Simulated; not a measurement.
Input and command of a calculation (plane waves; scalar-relativistic PAW potentials unless the input names others):

```yaml
crystal:
  lattice:
    - [0.0, 2.6189180369, 2.6189180369]
    - [2.6189180369, 0.0, 2.6189180369]
    - [2.6189180369, 2.6189180369, 0.0]
  atoms:
    - { symbol: "Y", position: [0.0, 0.0, 0.0] }
    - { symbol: "N", position: [0.75, 0.75, 0.75] }
basis:
  ecutwfc: 500
kpoints:
  mp_grid: { grid: [10, 10, 10] }
hamiltonian:
  xc: r2scan
  hubbard: { sites: [{ species: "Y", l: d, u_eff: -5.0 }] }
scf:
  occupations: { method: gaussian, width: 0.02 }
  max_iter: 75
output:
  forces: true
  eigenvalues: true
  stress: true
```

```bash
dft run input.yaml --threads 1 --pin off --max-ram 2560MiB --backend cpu --events-out ev --progress --plain --runs-dir out
```

Abridged log:
```
Basis set: ecut = 500 eV, 941 PW (Γ), exchange–correlation on 120×120×120 points (64 copies of the dense FFT grid, shifted against one another)
Bands: 12, of which v1, the nominal top of the filled ones, is band 8 counted from 1 (7 counted from 0)
Symmetry: 24 space group operations
k-points: 47 of 1000 (time reversal used)
SCF iter   1: F=—  HF=-4252.025315 eV  |F-HF|=—  |Δ(HF+E_count)|=         —  Δρ=4.51e-2  dr2=1.07e0  dr2_τ=1.26e-1  ethr=3.10e-3  ⟨swp⟩=6.0  Hψ=2987  notcnv=0
SCF iter   2: F=—  HF=-4251.778932 eV  |F-HF|=—  |Δ(HF+E_count)|=   2.46e-1  Δρ=3.12e-2  dr2=2.22e-1  dr2_τ=3.72e-2  ethr=3.10e-3  ⟨swp⟩=2.0  Hψ=1316  notcnv=0
SCF iter   3: F=—  HF=-4251.794820 eV  |F-HF|=—  |Δ(HF+E_count)|=   1.59e-2  Δρ=2.23e-2  dr2=2.90e-1  dr2_τ=3.10e-2  ethr=1.39e-3  ⟨swp⟩=2.2  Hψ=962  notcnv=0
SCF iter   4: F=—  HF=-4251.735167 eV  |F-HF|=—  |Δ(HF+E_count)|=   5.97e-2  Δρ=3.68e-3  dr2=2.66e-3  dr2_τ=5.57e-4  ethr=1.39e-3  ⟨swp⟩=2.0  Hψ=961  notcnv=0
SCF iter   5: F=—  HF=-4251.735324 eV  |F-HF|=—  |Δ(HF+E_count)|=   1.57e-4  Δρ=6.37e-4  dr2=7.99e-5  dr2_τ=7.90e-6  ethr=1.66e-5  ⟨swp⟩=2.9  Hψ=1183  notcnv=0
SCF iter   6: F=—  HF=-4251.735345 eV  |F-HF|=—  |Δ(HF+E_count)|=   2.11e-5  Δρ=1.05e-4  dr2=3.83e-6  dr2_τ=3.72e-7  ethr=4.99e-7  ⟨swp⟩=2.1  Hψ=722  notcnv=0
SCF iter   7: F=-4251.735344 eV  HF=-4251.735345 eV  |F-HF|=6.75e-8  |Δ(HF+E_count)|=   6.22e-7  Δρ=1.69e-5  dr2=9.97e-8  dr2_τ=3.61e-9  ethr=6.25e-10  ⟨swp⟩=3.5  Hψ=2302  notcnv=0
the search or the solves at the SCF's close seem to have found levels that the self-consistency loop had missed (the run counts 1). By its estimate they hold under 1e-12 electrons; where the run keeps them, the occupations were computed again with them
SCF 1 converged in 7 iterations: F = -4251.735344 eV  dr2 = 9.97e-8
SCF converged after 7 iterations
Free energy (F): -4251.735344 eV
Harris-Foulkes:  -4251.735345 eV  (|F-HF|=6.75e-8)
Internal energy: -4251.735344 eV  (E = F + TS)
E sigma→0 (E₀):  -4251.735344 eV
Fermi energy:    8.899336 eV
--- Forces (eV/Å), atoms counted from 1 ---
  atom   1  Y      0.00000000     0.00000000     0.00000000
  atom   2  N      0.00000000     0.00000000     0.00000000
--- Stress (GPa, compression-positive) ---
       -4.199728       0.000000       0.000000
        0.000000      -4.199728       0.000000
        0.000000       0.000000      -4.199728
  P = ⅓ Tr σ = -4.1997 GPa (-41.997 kbar)
Occupation matrices written to <dir>
```

Q: What should be changed?

A: The fault is an enormous or negative U (hamiltonian.hubbard: not typed → {"sites": [{"species": "Y", "l": "d", "u_eff": -5.0}]}, the first being the value of the sound run). Setting it back cures it. The run converged all the same, with an energy at zero smearing 1.9 eV/atom below the reference's (the Hamiltonian itself differs), pressure -4.20 GPa, largest force 0.000 eV/Å, gap on the mesh 2.09 eV, so convergence alone doesn't show that an input is right. A reference run from the same start on usual settings converged with pressure 2.06 GPa, largest force 0.000 eV/Å, gap on the mesh 2.56 eV.

Of two timed runs behind this (inputs of 2 atoms), the shorter took 12 s of wall time and the longer 15 s, on one thread (processor not recorded). For example: r2SCAN single point, 12 s. The program was a development build.
